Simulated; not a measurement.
A surface is cut from this relaxed crystal of ReSe₂:

```yaml
crystal:
  lattice:
    - [6.53172, 0.00774, 0.00254]
    - [-3.20635, 5.83393, 0.00396]
    - [-1.72472, -1.20849, 6.32045]
  atoms:
    - { symbol: Re, position: [0.06445, 0.31684, 0.49131] }
    - { symbol: Re, position: [0.93555, 0.68316, 0.50869] }
    - { symbol: Re, position: [0.48619, 0.29037, 0.49662] }
    - { symbol: Re, position: [0.51381, 0.70963, 0.50338] }
    - { symbol: Se, position: [0.24795, 0.38316, 0.20384] }
    - { symbol: Se, position: [0.75205, 0.61684, 0.79616] }
    - { symbol: Se, position: [0.71795, 0.33606, 0.23731] }
    - { symbol: Se, position: [0.28205, 0.66394, 0.76269] }
    - { symbol: Se, position: [0.22476, 0.10760, 0.72334] }
    - { symbol: Se, position: [0.77524, 0.89240, 0.27666] }
    - { symbol: Se, position: [0.75559, 0.13682, 0.69593] }
    - { symbol: Se, position: [0.24441, 0.86318, 0.30407] }
```

Miller indices refer to the conventional cell of P-1 (No. 2), a = 6.532 Å, b = 6.657 Å, c = 6.662 Å, α = 91.93°, β = 104.99°, γ = 118.73°. The bulk's gap is 0.96 eV.

The (001) slab of 6 planes, 10.1 Å thick with 15 Å of vacuum as cut; outer planes Se (top) and Se (bottom).

The calculation used an electronic-structure code, DFT LDA, scalar-relativistic, plane waves, PAW. Plane waves to 420 eV, a k mesh through Γ of 5×5×1 on the computed 24-atom cell and Gaussian smearing (0.05 eV); no spin polarisation. The cell repeats along c with a dipole correction in the vacuum.

The surface energy is small: either the cut is weakly bound (this functional has no dispersion correction), or the bulk reference is not the lowest structure.

With the atoms at the bulk's places:

| Item | Value |
| --- | --- |
| Surface energy (mean of both faces) | 0.09 J/m² |
| Gap of the slab on the mesh | 1.16 eV |

Question: What changes when all atoms relax within this surface cell and its symmetry?

Answer: The energy changes by under 0.001 J/m² a face, and the largest move is 0.01 Å.

For the relaxed slab, the surface energy (mean of both faces) is 0.09 J/m² and the gap of the slab on the mesh is 1.16 eV.

```
plane (bottom to top) atoms spacing to next, bulk (Å) relaxed (Å) change (%) rumpling (Å)
                    1    Se4                      1.546        1.546         0.0         0.633
                    2    Re4                      1.546        1.546         0.0         0.118
                    3    Se4                      3.230        3.231         0.0         0.637
                    4    Se4                      1.546        1.546         0.0         0.637
                    5    Re4                      1.546        1.546         0.0         0.118
                    6    Se4                                                             0.633
```

Spin-orbit coupling is left out, which matters for the bands of heavy elements. An odd mesh misses points on the zone edge, so a gap read on it can be too wide.

Wall time of the runs, where recorded: LDA cell relaxation (12 atoms), 12 s on 8 threads; LDA single point (2 runs, 12 to 24 atoms), 32 s to 2.5 min each on 4 to 8 threads; LDA relaxation (24 atoms), 6.5 min on 4 threads. They ran on AMD EPYC 9R45 (Zen 5) or Intel Xeon Platinum 8488C (Sapphire Rapids). Launch command of the longest: `dft run input.yaml --threads 4 --pin off --max-ram 8192MiB --backend cpu --events-out ev --progress --plain --runs-dir out`. This isn't a like-for-like benchmark. The hosts were shared with other jobs. The program was a development build.
